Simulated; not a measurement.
Input and command of a calculation (plane waves; scalar-relativistic PAW potentials unless the input names others):

```yaml
crystal:
  lattice:
    - [3.375999762, 0.0, 0.0]
    - [-1.687999881, 2.9237015571, 0.0]
    - [0.0, 0.0, 3.583899445]
  atoms:
    - { symbol: "Y", position: [0.0, 0.0, 0.0] }
    - { symbol: B, position: [0.3333333333, 0.6666666667, 0.5191043006] }
    - { symbol: B, position: [0.6666666667, 0.3333333333, 0.4808956994] }
basis:
  ecutwfc: 420
kpoints:
  mp_grid: { grid: [12, 12, 10] }
hamiltonian:
  xc: pbe
  dispersion: d3bj
scf:
  occupations: { method: gaussian, width: 0.1 }
  eigensolver: { kind: davidson }
output:
  forces: true
  eigenvalues: true
  stress: true
```

```bash
dft run input.yaml --threads 1 --pin off --max-ram 1331MiB --backend cpu --events-out ev --progress --plain --runs-dir out
```

Abridged log:
```
Pseudopotentials: kind: paw
Pseudopotential: Y, paw, valence charge 11, recommended cutoff 420 eV (normal)
Pseudopotential: B, paw, valence charge 3, recommended cutoff 420 eV (normal)
Functional definition: PBE
Crystal: 3 atoms, lattice volume = 35.375 Å³
Basis set: ecut = 420 eV, 719 PW (Γ), exchange–correlation on 48×48×48 points (8 copies of the dense FFT grid, shifted against one another)
Bands: 13, of which v1, the nominal top of the filled ones, is band 9 counted from 1 (8 counted from 0)
Symmetry: 12 space group operations
Space group: P-3m1 (ITA 164), of the structure as read, at distance tolerance 3.3e-5 Å
k-points: 162 of 1440
Initial density: superposition of atomic densities (neutral atoms: chi_scale 0, normalization atom), corrected by the library's trained network
Initial wavefunctions: pseudopotential atomic-orbital guess
Functional: x = pbe(κ = 0.804, μ = 0.21951497), c = pbe(β = 0.06672455)
SCF iter   1: F=—  HF=-4162.921646 eV  |F-HF|=—  |Δ(HF+E_count)|=         —  Δρ=2.30e-3  dr2=1.86e-3  ethr=1.77e-3  ⟨swp⟩=5.4  Hψ=9050  notcnv=0
SCF iter   2: F=—  HF=-4162.921682 eV  |F-HF|=—  |Δ(HF+E_count)|=   3.62e-5  Δρ=1.33e-3  dr2=6.42e-4  ethr=1.09e-5  ⟨swp⟩=3.1  Hψ=4231  notcnv=0  defer=9
SCF iter   3: F=—  HF=-4162.921652 eV  |F-HF|=—  |Δ(HF+E_count)|=   2.95e-5  Δρ=1.56e-4  dr2=5.79e-6  ethr=3.51e-8  ⟨swp⟩=3.6  Hψ=8572  notcnv=0  defer=2
SCF iter   4: F=—  HF=-4162.921662 eV  |F-HF|=—  |Δ(HF+E_count)|=   9.89e-6  Δρ=3.71e-5  dr2=4.80e-7  ethr=3.41e-8  ⟨swp⟩=3.0  Hψ=4299  notcnv=0  defer=2
SCF iter   5: F=-4162.921662 eV  HF=-4162.921662 eV  |F-HF|=3.38e-8  |Δ(HF+E_count)|=   5.74e-8  Δρ=1.10e-5  dr2=5.68e-8  ethr=2.82e-9  ⟨swp⟩=3.2  Hψ=4259  notcnv=0  defer=3
SCF iter   6: F=-4162.921662 eV  HF=-4162.921662 eV  |F-HF|=1.96e-10  |Δ(HF+E_count)|=   7.13e-9  Δρ=2.21e-6  dr2=1.21e-9  ethr=3.34e-10  ⟨swp⟩=3.2  Hψ=4223  notcnv=0  defer=2
the search or the solves at the SCF's close seem to have found levels that the self-consistency loop had missed (the run counts 2). By its estimate they hold under 1e-12 electrons; where the run keeps them, the occupations were computed again with them
SCF 1 converged in 6 iterations: F = -4162.921662 eV  dr2 = 1.21e-9
  Residual-converged pass: ⟨swp⟩=2.9  Hψ=3765  notcnv=0  max |occ|·‖R‖ = 6.6e-6 eV (tolerance 6.7e-6 eV) dr2=1.40e-9  dr2_onsite=7.92e-11  max |Δocc| = 7.3e-9
SCF converged after 6 iterations
Free energy (F): -4162.921662 eV
Harris-Foulkes:  -4162.921662 eV  (|F-HF|=1.96e-10)
Internal energy: -4162.916706 eV  (E = F + TS)
E sigma→0 (E₀):  -4162.919184 eV
Entropy (-TS):   -0.004956 eV (-1.652 meV/atom)
Fermi energy:    12.305195 eV
  E_disp       = -0.956469  (pairwise vdW)
--- Forces (eV/Å), atoms counted from 1 ---
  atom   1  Y      0.00000000     0.00000000     0.00000000
  atom   2  B      0.00000000     0.00000000    -0.95406372
  atom   3  B      0.00000000     0.00000000     0.95406372
--- Stress (GPa, compression-positive) ---
       -7.572904       0.000000       0.000000
        0.000000      -7.572904       0.000000
        0.000000       0.000000      17.783396
  P = ⅓ Tr σ = 0.8792 GPa (8.792 kbar)
```

Apart from outputs and empty bands, the input differs from a reference run on usual settings in hamiltonian.dispersion: not typed → "d3bj"; scf.eigensolver.kind: not typed → "davidson". The reference, at the same geometry (not necessarily relaxed), gave pressure 5.30 GPa, largest force 0.956 eV/Å, no gap on the mesh. This run converged in 6 SCF iterations (reference: 6) with an energy at zero smearing 319 meV/atom below the reference's (the Hamiltonian itself differs), pressure 0.88 GPa, largest force 0.954 eV/Å, no gap on the mesh.

Run times: of two timed runs behind this (inputs of 3 atoms), the shorter took 8.3 s of wall time and the longer 11 s, on one thread (processor not recorded). For example: PBE single point, 8.3 s. The program was a development build.
